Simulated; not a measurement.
Input and command of a calculation (plane waves; scalar-relativistic PAW potentials unless the input names others):

```yaml
crystal:
  lattice:
    - [-3.816551681, 0.0, 0.0]
    - [-1.9082758405, -3.3052307106, 0.0]
    - [0.0, 0.0, 15.3290392674]
  atoms:
    - { symbol: "N", position: [0.3333333333, 0.3333333333, 0.8824087392] }
    - { symbol: "N", position: [0.3333333333, 0.3333333333, 0.3987176543] }
    - { symbol: "N", position: [0.3333333333, 0.3333333333, 0.8105100579] }
    - { symbol: "N", position: [0.3333333333, 0.3333333333, 0.326818973] }
    - { symbol: "N", position: [0.6666666667, 0.6666666667, 0.1568721119] }
    - { symbol: "N", position: [0.6666666667, 0.6666666667, 0.6405631968] }
    - { symbol: "N", position: [0.6666666667, 0.6666666667, 0.0849734305] }
    - { symbol: "N", position: [0.6666666667, 0.6666666667, 0.5686645154] }
basis:
  ecutwfc: 420
kpoints:
  mp_grid: { grid: [7, 7, 2] }
hamiltonian:
  xc: pbe
  dispersion: d3bj
scf:
  occupations: { method: fermi_dirac, width: 0.3 }
  n_extra_bands: 0
  max_iter: 60
output:
  forces: true
  eigenvalues: true
  stress: true
```

```bash
dft run input.yaml --threads 2 --pin off --max-ram 5120MiB --backend cpu --events-out ev --progress --plain --runs-dir out
```

Problem. What will the program do with this input?

Solution. The program refuses it, because of too few bands (scf.n_extra_bands: not typed → 0). Also changed, but not at fault: scf.occupations: {"method": "gaussian", "width": 0.05} → {"method": "fermi_dirac", "width": 0.3}. With the sound run's settings it is accepted.

Abridged log:
```
Error: inconsistent input (scf.n_extra_bands, scf.occupations.method): n_bands = 20 leaves no empty band above the 20 bands per channel that the deck's 40 electrons occupy, and the occupations search for the Fermi level (a smearing at a finite width, or tetrahedra): a level found among occupied bands alone can fill a metal as an insulator; raise scf.n_extra_bands until at least 21 bands are solved (omitted, it auto-derives to 31) (see scf.n_extra_bands in the input reference)
```